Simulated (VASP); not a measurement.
Crystal: Te2Pd (Merenskyite).

```
CELL_PARAMETERS angstrom
4.12895 0.00000 0.00000
-2.06448 3.57578 0.00000
0.00000 0.00000 5.22516
ATOMIC_POSITIONS crystal
Te 0.33333 0.66667 0.26665
Te 0.66667 0.33333 0.73335
Pd 0.00000 0.00000 0.00000
```

The cell isn't the ideal one: a relaxed cell with its volume scaled by 1.04.

```yaml
Program: VASP 6.6.1
Task: relaxation of shape and atoms at fixed volume
Functional: rev-vdW-DF2
Potentials_or_basis: VASP PAW PBE potentials, release 64 (Te, Pd)
Cutoff: 600 eV
k_mesh: 12 × 12 × 7
Occupations: methfessel-paxton, width 0.1 eV
Spin: no spin polarisation
```

At the start: pressure -3.1 GPa; volume 25.72 Å³/atom.

Problem. Where does the relaxation end?

Solution. Over 6 steps the energy falls by 2.9 meV/atom; space group P-3m1 (No. 164, to 0.05 Å).

Step by step:
```csv
step,energy change (eV),largest force (eV/Å),pressure (GPa)
1,0.0000,0.2231,-3.06
2,-0.0048,0.1514,-2.79
3,-0.0087,0.0078,-2.21
4,-0.0088,0.0070,-2.15
5,-0.0087,0.0021,-2.17
6,-0.0088,0.0013,-2.17
```

Final structure:
```
CELL_PARAMETERS angstrom
4.10920 0.00000 0.00000
-2.05460 3.55867 0.00000
0.00000 0.00000 5.27551
ATOMIC_POSITIONS crystal
Te 0.33333 0.66667 0.26060
Te 0.66667 0.33333 0.73940
Pd 0.00000 0.00000 0.00000
```

Caveat: the PAW data sets were made with another functional, which shifts forces and pressure a little.

The rev-vdW-DF2 relaxation behind this (3 atoms in its input) took 7.2 min (wall time) on one MPI rank of AMD EPYC 9R45 (Zen 5). The command was `mpirun -np 1 vasp_std > vasp.out`. The host was shared with other jobs, which can slow a run.
